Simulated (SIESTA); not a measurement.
**YSe under changes of volume**

One of the cells (23.649 Å³/atom); the others are scaled copies at fixed shape and fractional positions:

```
Y Se
1.0
     0.00000    2.87038    2.87038
     2.87038    0.00000    2.87038
     2.87038    2.87038    0.00000
Y Se
1 1
Direct
  0.50000 0.50000 0.50000
  0.00000 0.00000 0.00000
```

* Program: SIESTA 5.4.2
* Functional: PBE
* Potentials or basis: PseudoDojo 0.4 standard (PBE files)
* Basis: DZP (energy shift 0.002 Ry; radii capped at 9.5 bohr)
* Grid cutoff: 800 Ry
* Energy shift: 0.002 Ry
* k mesh: 8 × 8 × 8
* Occupations: fermi-dirac, width 0.05 eV
* Spin: no spin polarisation

```tsv
volume (Å³/atom)	energy over the lowest point (meV/atom)	pressure (GPa)
21.795	?	?
22.258	58.71	9.1
22.722	35.76	6.8
23.649	7.77	3.0
24.113	1.61	1.3
24.577	0.00	-0.1
```

Task: What does the run at 21.795 Å³/atom give?

Result: Energy over the lowest point 88.54 meV/atom; pressure 11.6 GPa.

Worked out: A Birch-Murnaghan fit of order 3 (a polynomial in V^(-2/3)) to the other rows has its minimum at 24.52 Å³/atom with B0 = V·E''(V) = 76 GPa and B' = 4.2. It gives 88.42 meV/atom at 21.795 Å³/atom, against the run's 88.54, and -dE/dV = 11.5 GPa, against 11.6.

Energies are extrapolated to zero smearing.

Caveats: semicore shells carry a single zeta, which can move pressures by several GPa and volumes by a few percent; the basis of atomic orbitals isn't converged, which shifts pressures, moduli and gaps.

Time and hardware: 6 timed runs behind this (PBE single point; inputs of 2 atoms) took 59 to 72 s of wall time each (median 65 s), on one thread of Arm Neoverse V2. Launch command of the longest: `siesta < YSe.fdf > YSe.out 2>&1`. The hosts were shared with other jobs.
